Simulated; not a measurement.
# LaMnSbO (P4/nmm): further runs on one cell, part 2 of 2

Aim: for LaMnSbO (P4/nmm) in the cell below, make these runs: field gradients and densities at the nuclei; the cell as listed in the source, atoms relaxed.

DFT PBE+U (U_eff = 3.9 eV on Mn 3d), scalar-relativistic, plane waves, PAW. Earlier steps stand in the parts before.

## Step 3: The cell as listed in the source

Input file input.yaml:

```yaml
crystal:
  lattice:
    - [4.320066, 0.0, 0.0]
    - [0.0, 4.320066, 0.0]
    - [0.0, 0.0, 9.729454]
  atoms:
    - { symbol: La, position: [0.0, 0.5, 0.8848640646] }
    - { symbol: La, position: [0.5, 0.0, 0.1151359354] }
    - { symbol: Mn, position: [0.0, 0.0, 0.5], spin: 4.86 }
    - { symbol: Mn, position: [0.5, 0.5, 0.5], spin: -4.86 }
    - { symbol: Sb, position: [0.5, 0.0, 0.6860332817] }
    - { symbol: Sb, position: [0.0, 0.5, 0.3139667183] }
    - { symbol: O, position: [0.5, 0.5, 0.0] }
    - { symbol: O, position: [0.0, 0.0, 0.0] }
basis:
  ecutwfc: 420
  ecutrho_ratio: 4
kpoints:
  mp_grid: { grid: [6, 6, 2] }
hamiltonian:
  xc: pbe
  hubbard:
    sites:
      - { species: Mn, l: d, u_eff: 3.9, starting_ns: start.occupation_matrices }
    ns_hold: { iters: 6 }
scf:
  occupations: { method: gaussian, width: 0.05 }
  lower_state_search: "off"
output:
  forces: true
  stress: true
  eigenvalues: true
  populations: true
  efg:
    contact_densities: true
    quadrupole_moments_barn: { Sb: -0.543, Mn: 0.33, O: -0.02558, La: 0.206 }
magnetization:
  spin_polarized: true
relax:
  f_tol: 0.01
  max_steps: 40
```

The open shells start from the occupation matrices of the run at the neighbouring geometry (file start.occupation_matrices).

Run with:

```sh
dft run input.yaml --threads 4 --pin off --max-ram 10240MiB --backend cpu --events-out ev --progress --plain --runs-dir out
```

What it wrote:

```text
Warning: output.stress: scf.convergence.dr2_threshold = 1e-7 eV (the SCF's general default) is looser than the 8e-10 eV advised for a printed stress (1e-10 eV for each atom of the cell: 8). What an SCF threshold leaves in a stress goes as its square root, and in the free energy as the threshold itself, and one threshold admits the most on a small cell: of the crystals measured, under no hybrid functional and no lock of the moments, on runs that ended without the residual-converged pass, on stresses that held no estimate of that error, the worst erred by over 100 MPa in a component at 1e-7 eV an atom and by under 5 at 1e-10. Every solve of this run answers to scf.convergence.dr2_threshold, and the tensor of one is reported: a single SCF on the reported geometry and on this run's grids (its basis.xc_grid and basis.ecutrho_ratio typed), with scf.convergence.dr2_threshold at 8e-10 eV or tighter, prints it and tightens no other solve. Else set scf.convergence.dr2_threshold to 8e-10 eV or tighter. The threshold is an SCF's pass mark: one that does not reach it within its budget of iterations ends unconverged, or closes short of it on a stop that the run arms, and scf.convergence.dr2_threshold's page says what that costs each kind of run
Warning: RAYON_NUM_THREADS=4 ignored (pool sized by the plan → 4); use --threads N
La: projections on atomic orbitals take those of the free atom [Kr 4d10] 4f0 5s2 5p6 5d1 6s2, of charge +0.00 (hamiltonian.pseudopotentials.projection_atoms); the dataset's partial waves leave at most 1.9e-5 of an orbital's norm unspanned inside its sphere
Mn: projections on atomic orbitals take those of the free atom [Ne] 3s2 3p6 3d5 4s2, of charge +0.00 (hamiltonian.pseudopotentials.projection_atoms); the dataset's partial waves leave at most 9.0e-7 of an orbital's norm unspanned inside its sphere
Sb: projections on atomic orbitals take those of the free atom [Kr] 4d10 5s2 5p3, of charge +0.00 (hamiltonian.pseudopotentials.projection_atoms); the dataset's partial waves leave at most 3.6e-6 of an orbital's norm unspanned inside its sphere
O: projections on atomic orbitals take those of the free atom [He] 2s2 2p4, of charge +0.00 (hamiltonian.pseudopotentials.projection_atoms); the dataset's partial waves leave at most 1.9e-8 of an orbital's norm unspanned inside its sphere
hamiltonian.hubbard.sites[].starting_ns: atoms 2, 3 take their starting occupation matrices from start.occupation_matrices, whose run converged (SHA-256 )
Sb, La: output.efg is read without spin–orbit coupling, which moves field gradients at and beside such atoms by some per cent and up to a factor of two; PAW files take it under magnetization.noncollinear and magnetization.spin_orbit
Engine: dft, aarch64-unknown-linux-gnu
Pseudopotentials: kind: paw
Pseudopotential: La, paw, valence charge 11, recommended cutoff 420 eV (normal), La.paw
Pseudopotential: Mn, paw, valence charge 15, recommended cutoff 420 eV (normal), Mn.paw
Pseudopotential: Sb, paw, valence charge 15, recommended cutoff 420 eV (normal), Sb.paw
Pseudopotential: O, paw, valence charge 6, recommended cutoff 420 eV (normal), O.paw
Functional definition: PBE
  parameter kappa = 0.804
  parameter beta = 0.06672455060314922
  exchange = pbe_x(kappa = kappa, mu = beta*pi^2/3)
  correlation = pbe_c(beta = beta)
Crystal: 8 atoms, lattice volume = 181.581 Å³
Basis set: ecut = 420 eV, 3529 PW (Γ), exchange–correlation on 60×60×144 points (8 copies of the dense FFT grid, shifted against one another)
Bands: 63, of which v1, the nominal top of the filled ones, is band 47 counted from 1 (46 counted from 0)
Symmetry: 8 space group operations
Space group: P-4m2 (ITA 115), of the structure as read, at distance tolerance 5.7e-5 Å
Magnetic group: BNS 129.418 (UNI 1078), of the structure as read, at distance tolerance 5.7e-5 Å
k-points: 20 of 72
Non-local potential: La, projectors of the file, l = 0: 3, l = 1: 2, l = 2: 2, l = 3: 3
Non-local potential: Mn, projectors of the file, l = 0: 3, l = 1: 2, l = 2: 3, l = 3: 1
Non-local potential: Sb, projectors of the file, l = 0: 2, l = 1: 2, l = 2: 2, l = 3: 2
Non-local potential: O, projectors of the file, l = 0: 2, l = 1: 2, l = 2: 1
PAW form: soft (Blöchl's): semilocal exchange-correlation on the pseudo side does not see the compensation charge
PAW one-centre angular grid: La, 590 points (default); XC on 64 Gauss nodes
PAW one-centre angular grid: Mn, 590 points (default); XC on 64 Gauss nodes
PAW one-centre angular grid: Sb, 590 points (default); XC on 64 Gauss nodes
PAW one-centre angular grid: O, 110 points (default); XC on 64 Gauss nodes
Initial density: superposition of atomic densities (chi_scale 0.1, normalization cell, long waves kept whole (reshape's long-wave potential 1.74 eV rms))
Starting moments: Σ|m| = 9.72 μB on 2 of 8 sites
Starting magnetic order: antiferromagnet; an inversion exchanges its spin sublattices: spin-degenerate at every k-point
Initial wavefunctions: pseudopotential atomic-orbital guess
Functional: x = pbe(κ = 0.804, μ = 0.2195149727645171), c = pbe(β = 0.06672455060314922)
SCF iter   1: F=—  HF=-34435.309456 eV  |F-HF|=—  |Δ(HF+E_count)|=         —  Δρ=2.65e-1 (↑2.65e-1 ↓2.65e-1)  dr2=1.17e3  dr2_m=3.79e1  M=0.000 μB ∫|m|=1.555 μB  β_m=0.30  ethr=3.10e-3  ⟨swp⟩=8.2  Hψ=12133  notcnv=0  defer=9
preconditioner: auto → Kerker (q_TF=auto, 2.445 Å⁻¹)  [metal: Δε(μ)=0.033 eV  Ē_g=10.207 eV  σ=0.050 eV  W_gap=0.33  n_scr=54 (ndim 8)  ℏωp=20.2 eV  f_vac=0.000  D(μ)=11.41/eV (n_scr^D=126)]
spin=Collinear: Kerker preconditioning applied to the charge; magnetization (m = ρ↑ − ρ↓) channel mixes plain (no charge-response kernel on spin).
SCF iter   2: F=—  HF=-34421.261390 eV  |F-HF|=—  |Δ(HF+E_count)|=    1.40e1  Δρ=1.04e-1 (↑1.04e-1 ↓1.04e-1)  dr2=5.71e1  dr2_m=6.08e-1  M=0.000 μB ∫|m|=8.659 μB  β_m=1.00  ethr=3.10e-3  ⟨swp⟩=6.8  Hψ=7396  notcnv=0  defer=350
preconditioner: auto → Resta (q_TF=auto, 2.445 Å⁻¹)  ε∞=5.1  [insulator: Δε(μ)=0.879 eV  Ē_g=9.597 eV  σ=0.050 eV  W_gap=1.00  n_scr=54 (ndim 8)  ℏωp=19.5 eV  f_vac=0.000  D(μ)=0.00/eV (n_scr^D=0)  ε∞_Penn≈5.1]
spin=Collinear: Resta preconditioning applied to the charge; magnetization (m = ρ↑ − ρ↓) channel mixes plain (no charge-response kernel on spin).
SCF iter   3: F=—  HF=-34410.437789 eV  |F-HF|=—  |Δ(HF+E_count)|=    1.08e1  Δρ=5.16e-2 (↑5.16e-2 ↓5.16e-2)  dr2=1.28e1  dr2_m=9.12e-1  M=0.000 μB ∫|m|=9.537 μB  β_m=1.00  ethr=3.10e-3  ⟨swp⟩=5.7  Hψ=6038  notcnv=0  defer=411
SCF iter   4: F=—  HF=-34407.401506 eV  |F-HF|=—  |Δ(HF+E_count)|=    3.04e0  Δρ=1.55e-2 (↑1.55e-2 ↓1.55e-2)  dr2=8.09e-1  dr2_m=2.78e-1  M=0.000 μB ∫|m|=9.665 μB  β_m=1.00  ethr=3.10e-3  ⟨swp⟩=4.7  Hψ=5466  notcnv=0  defer=404
SCF iter   5: F=—  HF=-34407.413322 eV  |F-HF|=—  |Δ(HF+E_count)|=   1.18e-2  Δρ=5.05e-3 (↑5.05e-3 ↓5.05e-3)  dr2=2.78e-1  dr2_m=2.52e-3  M=0.000 μB ∫|m|=9.633 μB  β_m=0.30  ethr=8.60e-4  ⟨swp⟩=5.3  Hψ=3436  notcnv=0  defer=414
Mixer restart at iter 5: flushing history
spin-set hold released at iteration 5 (site moments contracting): the magnetisation degrees of freedom join the quasi-Newton model from the next iteration; the mixer history was flushed
SCF iter   6: F=—  HF=-34407.654835 eV  |F-HF|=—  |Δ(HF+E_count)|=   2.42e-1  Δρ=3.95e-3 (↑3.95e-3 ↓3.94e-3)  dr2=1.15e-1  dr2_m=3.09e-3  M=0.000 μB ∫|m|=9.630 μB  β_m=0.65  ethr=2.96e-4  ⟨swp⟩=5.7  Hψ=3219  notcnv=0  defer=425
SCF iter   7: F=—  HF=-34407.918823 eV  |F-HF|=—  |Δ(HF+E_count)|=   2.64e-1  Δρ=2.47e-3 (↑2.47e-3 ↓2.47e-3)  dr2=5.43e-2  dr2_m=4.26e-4  M=0.000 μB ∫|m|=9.655 μB  β_m=0.65  ethr=1.23e-4  ⟨swp⟩=4.8  Hψ=5096  notcnv=0  defer=430
Mixer restart at iter 7: flushing history
SCF iter   8: F=—  HF=-34407.912257 eV  |F-HF|=—  |Δ(HF+E_count)|=         —  Δρ=8.39e-4 (↑8.33e-4 ↓8.39e-4)  dr2=3.54e-3  dr2_m=4.28e-4  M=0.000 μB ∫|m|=9.644 μB  β_m=0.65  ethr=5.78e-5  ⟨swp⟩=5.6  Hψ=3715  notcnv=0  defer=435
SCF iter   9: F=—  HF=-34407.913108 eV  |F-HF|=—  |Δ(HF+E_count)|=   8.52e-4  Δρ=3.80e-4 (↑3.80e-4 ↓3.80e-4)  dr2=1.25e-3  dr2_m=2.13e-5  M=0.000 μB ∫|m|=9.645 μB  β_m=0.68  ethr=3.77e-6  ⟨swp⟩=2.3  Hψ=3666  notcnv=0  defer=433
SCF iter  10: F=—  HF=-34407.913347 eV  |F-HF|=—  |Δ(HF+E_count)|=   2.39e-4  Δρ=3.05e-4 (↑3.04e-4 ↓3.05e-4)  dr2=7.30e-4  dr2_m=1.40e-5  M=0.000 μB ∫|m|=9.642 μB  β_m=0.69  ethr=1.33e-6  ⟨swp⟩=2.4  Hψ=3744  notcnv=0  defer=433
SCF iter  11: F=—  HF=-34407.913455 eV  |F-HF|=—  |Δ(HF+E_count)|=   1.08e-4  Δρ=6.28e-5 (↑6.19e-5 ↓6.28e-5)  dr2=1.91e-5  dr2_m=2.86e-6  M=0.000 μB ∫|m|=9.643 μB  β_m=0.84  ethr=7.76e-7  ⟨swp⟩=2.0  Hψ=3017  notcnv=0  defer=433
SCF iter  12: F=-34407.913463 eV  HF=-34407.913463 eV  |F-HF|=4.79e-7  |Δ(HF+E_count)|=   8.29e-6  Δρ=1.85e-5 (↑1.85e-5 ↓1.73e-5)  dr2=1.39e-6  dr2_m=1.31e-7  M=0.000 μB ∫|m|=9.643 μB  ethr=2.66e-9  ⟨swp⟩=14.0  Hψ=17887  notcnv=0
SCF 1 converged in 12 iterations: F = -34407.913463 eV  dr2 = 1.39e-6
relax step   1: F+E_penalty+E_count = -34407.91346273 eV  Δ(F+E_penalty+E_count) = +0.000e0 eV  max|allowed force component| = 7.472e-2 eV/Å  Δτ_max = 0.0000 Å  (12 SCF iters, dr2 threshold 2.50e-6 eV, accepted)
[... 19 lines left out ...]
relax step   2: F+E_penalty+E_count = -34407.91092111 eV  Δ(F+E_penalty+E_count) = +2.542e-3 eV  max|allowed force component| = 1.937e-1 eV/Å  Δτ_max = 0.0207 Å  (11 SCF iters, dr2 threshold 3.49e-7 eV, rejected (line search))
[... 15 lines left out ...]
relax step   3: F+E_penalty+E_count = -34407.91391536 eV  Δ(F+E_penalty+E_count) = -4.526e-4 eV  max|allowed force component| = 3.944e-4 eV/Å  Δτ_max = 0.0058 Å  (11 SCF iters, accepted)
SCF converged after 11 iterations
Magnetization: 0.0000 μB (47.0000 up, 47.0000 down)
Absolute magnetization: 9.6485 μB (∫|ρ↑−ρ↓|, with the PAW one-centre terms)
Spin contamination: 4.9015 ħ² per cell (⟨S²⟩ above its minimum at these occupations)
Per-site moments (μB) at R_I (Å): [(-1.2546032084866278e-10, 1.0026076257247216), (-1.2545988164094847e-10, 1.0026076257247218), (4.428719398497879, 1.162167496228239), (-4.428719398267768, 1.162167496228239), (8.685149094868205e-11, 1.162167496228239), (8.685196602660738e-11, 1.162167496228239), (0.006017295228493913, 1.0026076257247216), (-0.006017294767429665, 1.0026076257247216)]
Free energy (F): -34407.913915 eV
Harris-Foulkes:  -34407.913915 eV  (|F-HF|=1.78e-8)
Internal energy: -34407.913915 eV  (E = F + TS)
E sigma→0 (E₀):  -34407.913915 eV
Fermi energy:    10.957666 eV
--- Per-component energies (eV) ---
  E_band       = -1025.558439
  E_kinetic    = 1741.708657
  E_local      = -10283.700089  (includes V_loc(G=0)·N_el)
  E_nonlocal   = 1516.846950
  E_hartree    = 4392.357807
  E_xc         = -925.716416
  E_vxc        = -960.507823  (∫ρ·V_xc dr)
  E_hubbard    = 1.595110  (on-site DFT+U / exact-exchange correction)
  E_vhub       = -17.631028  (the Hubbard potential's part of the band-sum identity)
  E_paw        = -22914.533623  (= ΣΔE_a)
  E_vpaw       = -1807.007236  (= ΣTr[D̂ρ^β])
  E_aug_tail   = 0.004771  (compensation charges beyond the density's cutoff)
  E_ewald      = -7936.477083
  E_smearing   = -0.000000  (= −TS)
  E_closure    = 0.000000  (closes the sum)
  Σ components = -34407.913915   (vs F -34407.913915, Δ=0.00e0)
--- Specified on-site occupations, and those of the state reported ---
  electrons in the specified blocks: 10.6835 specified, 10.6776 found
  site 2 (l=d) ↓: largest change of an orbital's occupation 0.0017; electrons 0.3945 specified, 0.3905 found; spectral distance 0.0023
  site 3 (l=d) ↑: largest change of an orbital's occupation 0.0017; electrons 0.3945 specified, 0.3905 found; spectral distance 0.0023
  site 3 (l=d) ↓: largest change of an orbital's occupation 0.0004; electrons 4.9472 specified, 4.9483 found; spectral distance 0.0005
  site 2 (l=d) ↑: largest change of an orbital's occupation 0.0004; electrons 4.9472 specified, 4.9483 found; spectral distance 0.0005
--- Forces (eV/Å), atoms counted from 1 ---
  atom   1  La     0.00000000     0.00000000    -0.00039437
  atom   2  La    -0.00000000     0.00000000     0.00039437
  atom   3  Mn    -0.00000000     0.00000000     0.00000000
  atom   4  Mn     0.00000000     0.00000000     0.00000000
  atom   5  Sb     0.00000000     0.00000000     0.00002099
  atom   6  Sb    -0.00000000     0.00000000    -0.00002099
  atom   7  O      0.00000000     0.00000000     0.00000000
  atom   8  O     -0.00000000     0.00000000     0.00000000
  max |Σ_I F_I| component: 9.31e-25 eV/Å
--- Stress (GPa, compression-positive) ---
       -0.475450       0.000000      -0.000000
        0.000000      -0.475450       0.000000
       -0.000000       0.000000      -0.181847
  P = ⅓ Tr σ = -0.3776 GPa (-3.776 kbar)
--- PAW observables at the nuclei: V_zz in 10²¹ V/m², potentials from the cell's mean, atoms counted from 1 ---
  atom   1  La V_zz =   +12.863408   η = 0.0000   by run symmetry: allowed   C_q = +64.0734 MHz
            electrostatic potential = -9875.299560 V   contact ρ = 2247069.724866 e/Å³   contact ρ_s (e/Å³): all electrons -0.000002, valence -0.000000
  atom   2  La V_zz =   +12.863408   η = 0.0000   by run symmetry: allowed   C_q = +64.0734 MHz
            electrostatic potential = -9875.299560 V   contact ρ = 2247069.724866 e/Å³   contact ρ_s (e/Å³): all electrons -0.000002, valence -0.000000
  atom   3  Mn V_zz =    +0.082344   η = 0.0000   by run symmetry: allowed   C_q = +0.6571 MHz
            electrostatic potential = -3030.396640 V   contact ρ = 87790.821838 e/Å³   contact ρ_s (e/Å³): all electrons -0.149748, valence +8.851019
  atom   4  Mn V_zz =    +0.082344   η = 0.0000   by run symmetry: allowed   C_q = +0.6571 MHz
            electrostatic potential = -3030.396641 V   contact ρ = 87790.821838 e/Å³   contact ρ_s (e/Å³): all electrons +0.149748, valence -8.851019
  atom   5  Sb V_zz =    +1.072931   η = 0.0000   by run symmetry: allowed   C_q = -14.0872 MHz
            electrostatic potential = -8411.186941 V   contact ρ = 1350058.392889 e/Å³   contact ρ_s (e/Å³): all electrons +0.000002, valence +0.000000
  atom   6  Sb V_zz =    +1.072931   η = 0.0000   by run symmetry: allowed   C_q = -14.0872 MHz
            electrostatic potential = -8411.186941 V   contact ρ = 1350058.392889 e/Å³   contact ρ_s (e/Å³): all electrons +0.000002, valence +0.000000
  atom   7  O  V_zz =    -0.215545   η = 0.0000   by run symmetry: allowed   C_q = +0.1333 MHz
            electrostatic potential = -626.616488 V   contact ρ = 2158.141125 e/Å³   contact ρ_s (e/Å³): all electrons +0.015489, valence +0.024027
  atom   8  O  V_zz =    -0.215545   η = 0.0000   by run symmetry: allowed   C_q = +0.1333 MHz
            electrostatic potential = -626.616488 V   contact ρ = 2158.141125 e/Å³   contact ρ_s (e/Å³): all electrons -0.015489, valence -0.024027
--- Band table (eV; the first three rows and the last of 40) ---
  k-point 0 ↑: bands = ["-71.8144", "-67.0830", "-40.5552", "-40.5552", "-40.5281", "-35.9105", "-35.9105", "-35.8765", "-21.8967", "-21.7152", "-17.4137", "-17.4137", "-17.4047", "-17.4047", "-17.4045", "-17.4042", "-17.3907", "-17.3896", "-17.3892", "-17.3887", "-8.3848", "-7.4336", "-5.7858", "-5.7858", "-5.4259", "-5.3051", "-5.3051", "-4.4397", "0.7582", "1.5211", "4.8522", "4.8591", "5.0057", "5.0057", "5.1108", "5.9988", "6.3291", "6.5009", "6.5009", "7.0773", "7.3233", "7.3233", "9.3828", "9.3828", "10.1109", "10.5292", "10.5292", "11.6122", "11.8287", "12.6144", "12.6462", "12.7103", "12.8588", "12.9152", "12.9544", "12.9544", "12.9921", "12.9921", "13.0417", "13.0927", "13.0927", "13.1338", "13.1483"]
[... 3 lines left out ...]
Occupation matrices written to <dir>
--- Relaxed structure (3 steps of the walk, 2 accepted, 0 SCFs on fresh bases) ---
  F+E_penalty+E_count = -34407.91391536 eV   max|allowed force component| = 3.944e-4 eV/Å
  atoms:
    - { symbol: La, position: [2.394488946982785e-36, 0.5000000000000001, 0.8854606843200318] }
    - { symbol: La, position: [0.5000000000000001, 0.0, 0.11453931567996828] }
    - { symbol: Mn, position: [-1.0884040668103568e-36, 0.0, 0.5] }
    - { symbol: Mn, position: [0.5000000000000001, 0.5000000000000001, 0.5] }
    - { symbol: Sb, position: [0.5000000000000001, 0.0, 0.68591272752498] }
    - { symbol: Sb, position: [6.530424400862141e-37, 0.5000000000000001, 0.31408727247502005] }
    - { symbol: O, position: [0.5000000000000001, 0.5000000000000001, 2.7858761973834926e-21] }
    - { symbol: O, position: [-3.178139875086242e-36, 0.0, 2.7858761973834926e-21] }
--- Löwdin populations: 8 sites ---
  site symbol       q [e]    m [muB]
     0     La     10.2271    -0.0000
     1     La     10.2271    -0.0000
     2     Mn     14.0604     4.6387
     3     Mn     14.0604    -4.6387
     4     Sb     15.9365    -0.0000
     5     Sb     15.9365    -0.0000
     6      O      6.5379     0.0064
     7      O      6.5379    -0.0064
  spilling = 0.005066 (of n_electrons = 94.000000)
```

Run time: 67 s. Hardware: 4 threads of Arm Neoverse V1, shared host; peak memory 0.99 GiB.

The steps of the relaxation:

| step | energy from step 1 (meV/atom) | largest force component (eV/Å) |
| --- | --- | --- |
| 1 | 0.0 | 0.075 |
| 2 | 0.3 | 0.194 |
| 3 | -0.1 | 0.000 |

Step 1 is the start. Step 2 was tried and not accepted. The run keeps the 8 symmetry operations that it found, so it can't reach a distortion that breaks them.

Result: volume 22.698 Å³/atom, pressure -0.38 GPa, mesh gap 0.86 eV, moments in the atoms' spheres Mn 4.43, -4.43 μB.

| site | Vzz (10²¹ V/m²) | η | isotope | CQ (MHz) |
| --- | --- | --- | --- | --- |
| La1 | 12.863 | 0.00 | 139La | 64.07 |
| La2 | 12.863 | 0.00 | 139La | 64.07 |
| Mn3 | 0.082 | 0.00 | 55Mn | 0.66 |
| Mn4 | 0.082 | 0.00 | 55Mn | 0.66 |
| Sb5 | 1.073 | 0.00 | 121Sb | -14.09 |
| Sb6 | 1.073 | 0.00 | 121Sb | -14.09 |
| O7 | -0.216 | 0.00 | 17O | 0.13 |
| O8 | -0.216 | 0.00 | 17O | 0.13 |

## Step 4: Results

What follows sums up all 2 parts.

```
                            quantity                     value
              largest field gradient  12.58 × 10²¹ V/m² at La1
largest field gradient (listed cell)  12.86 × 10²¹ V/m² at La1
         pressure at the listed cell                  -0.4 GPa
```

**Reading.** At the listed cell this level shows -0.4 GPa: it wants a smaller volume, 22.57 against 22.70 Å³/atom. Open d and f shells can converge to several self-consistent states; these numbers belong to the ones reached here. No dispersion term is included, so distances between weakly bound layers or units are the least certain numbers.
